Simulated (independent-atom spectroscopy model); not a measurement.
Calculated for a thin film: kinematic factor at the mean atomic weight, Rutherford cross section in the laboratory frame with L'Ecuyer screening, area = atoms × cross section. Energy loss, isotope splitting and nuclear resonances are left out, resolution is ideal, and atoms about as light as the ion give no peak. Conditions: 2.3 MeV ⁴He ions, scattering angle 160°.

Question: Which composition gives this spectrum?

```
energy (keV)  relative intensity
         735                 1.0
        2086               100.0
```

In this model the signal per atom, relative to the largest, is 0.0100 for the peak at 735, 1.00 for the peak at 2086.

A. Tb₂N
B. Tb₃N
C. TbN
D. TbN₂

Answer: C. Assignments: 735 N, 2086 Tb. Intensity over signal per atom gives N 1.0/0.0100 ≈ 100, Tb 100.0/1.00 ≈ 100, in the ratio 1 : 1.
